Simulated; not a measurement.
Level of theory: DFT PBE, scalar-relativistic, plane waves, PAW. All cells share a 420 eV cutoff and Γ-centred k meshes spaced at most 0.3 Å⁻¹ (0.19 for metals, 2π included).

All energies are static (0 K, no zero-point motion). Larger cells and other orderings weren't all tried, so the list isn't exhaustive. The k mesh leaves about 4 meV/atom of noise in metals. No run is spin-polarised.

Problem. Order these relaxed structures of Zr2Se by energy, lowest first, with the energy over the lowest of them.
A. Space group Pnnm (No. 58), orthorhombic, a = 12.699 Å, b = 15.861 Å, c = 3.633 Å. Around Zr on Wyckoff site g (4 atoms of the primitive cell) lie 4 Se at 2.76–2.79 Å and 2 Zr at 3.17 Å (next Zr at 3.24 Å); Zr on Wyckoff site g (4 atoms of the primitive cell) has 4 Se at 2.77 Å; Zr on Wyckoff site g (4 atoms of the primitive cell) is coordinated by 3 Se at 2.75–2.87 Å and 2 Zr at 3.11 Å (next Zr at 3.19 Å); Zr on Wyckoff site g (4 atoms of the primitive cell) has 3 Se at 2.81–2.97 Å, 8 Zr at 3.16–3.24 Å and 3 Zr at 3.59–3.63 Å.
B. Space group Fm-3m (No. 225), cubic, a = 6.410 Å. Around Zr lie 4 Se at 2.78 Å and 6 Zr at 3.20 Å; Se is coordinated by 8 Zr at 2.78 Å.
C. Space group I4/mmm (No. 139), tetragonal, a = 3.353 Å, c = 11.202 Å. Around Zr lie 4 Se at 2.89 Å and 9 Zr at 3.30–3.35 Å; Se has 8 Zr at 2.89 Å and 4 Se at 3.35 Å.

Solution. A (0 meV/atom), C (312 meV/atom), B (484 meV/atom).

Run times: 5 of the runs behind this (PBE cell relaxation; inputs of 2 to 36 atoms) took 24 s to 18 min of wall time each (median 93 s), on 1 to 8 threads of Arm Neoverse V1 or Intel Xeon Platinum 8375C (Ice Lake), where recorded. Launch command of the longest: `dft run input.yaml --threads 8 --pin off --max-ram 20480MiB --backend cpu --events-out ev --progress --plain --runs-dir out`. Some hosts were shared, so the times are rough. The program was a development build.
